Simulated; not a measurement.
The system is YSi2.

```
CELL_PARAMETERS angstrom
3.85000 0.00000 0.00000
-1.92500 3.33420 0.00000
0.00000 0.00000 4.14000
ATOMIC_POSITIONS crystal
Y 0.00000 0.00000 0.00000
Si 0.66667 0.33333 0.50000
Si 0.33333 0.66667 0.50000
```

* Program: an electronic-structure code
* Task: relaxation of cell and atoms
* Functional: revPBE
* Potentials or basis: built-in PAW
* Cutoff: 420 eV (not typed: the program's choice for these potentials)
* k mesh: 8 × 8 × 7
* Occupations: fermi-dirac, width 0.05 eV
* Spin: no spin polarisation

At the start: volume 17.71 Å³/atom.

**Question.** Where does the relaxation end?

**Answer.** It ends after 8 steps and the volume is 19.50 Å³/atom (+10.1 %); space group P6/mmm (No. 191, to 0.05 Å).

The path:
| step | energy change (eV) | largest force (eV/Å) | volume (Å³) |
| --- | --- | --- | --- |
| 1 | 0.0000 | 0.0000 | 53.14 |
| 2 | -0.2744 | 0.0000 | 57.49 |
| 3 | -0.3232 | 0.0000 | 57.55 |
| 4 | -0.3303 | 0.0000 | 58.31 |
| 5 | -0.3308 | 0.0000 | 58.45 |
| 6 | -0.3326 | 0.0000 | 58.45 |
| 7 | -0.3326 | 0.0000 | 58.49 |
| 8 | -0.3326 | 0.0000 | 58.49 |

Final structure:
```
Y Si
1.0
     4.12413    0.00000    0.00000
    -2.06206    3.57160    0.00000
     0.00000    0.00000    3.97097
Y Si
1 2
Direct
  0.00000 0.00000 0.00000
  0.66667 0.33333 0.50000
  0.33333 0.66667 0.50000
```

Caveat: the plane-wave basis is chosen anew once the cell has moved, so the energies of steps on either side of that aren't comparable; the PAW data sets come from PBE, with cores solved anew for the run's functional, which leaves a small shift of forces and pressure.

The revPBE cell relaxation behind this (3 atoms in its input) needed 10 s of wall time on 2 threads of Arm Neoverse V1, with a peak memory of 0.35 GiB. Command: `dft run input.yaml --threads 2 --pin off --max-ram 5632MiB --backend cpu --events-out ev --progress --plain --runs-dir out`. The host was shared with other jobs. The program was a development build.
